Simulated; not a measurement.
Relativity in LaTe

```
CELL_PARAMETERS angstrom
0.00000 3.24713 3.24713
3.24713 0.00000 3.24713
3.24713 3.24713 0.00000
ATOMIC_POSITIONS crystal
La 0.00000 0.00000 0.00000
Te 0.50000 0.50000 0.50000
```

Atoms are numbered in the order listed.

Structure from Materials Project entry mp-1560 (possibly hypothetical), not relaxed further.

One fixed cell is solved with r²SCAN by LAPW (all electrons) under different relativistic treatments. Pressure is positive in compression.

No spin–orbit coupling, which matters for the heavy atoms here.

The runs use a Γ-centred 9×9×9 k mesh, Fermi–Dirac smearing of 0.05 eV, basis error target 1 meV/atom, no spin polarisation.

```json
{"setting": "scalar-relativistic", "P (GPa)": "0.02", "lowest level at Γ above −25 eV, from the valence-band top or, without a gap, the Fermi level (eV)": "-18.12"}
{"setting": "non-relativistic", "P (GPa)": "?", "lowest level at Γ above −25 eV, from the valence-band top or, without a gap, the Fermi level (eV)": "?"}
```

Problem. Fill in "P (GPa)" for the row "non-relativistic".

Solution. 2.55.

Problem. What belongs in the row "non-relativistic", column "lowest level at Γ above −25 eV, from the valence-band top or, without a gap, the Fermi level (eV)"?

Solution. -16.52.

Cost: two timed runs behind this (inputs of 2 atoms) needed 24 s of wall time each, on one thread of Arm Neoverse V1 (where recorded). Launch command of the longer: `dft run input.yaml --threads 1 --pin off --max-ram 2048MiB --backend cpu --events-out ev --progress --plain --runs-dir out`. Some hosts were shared with other jobs. The program was a development build.
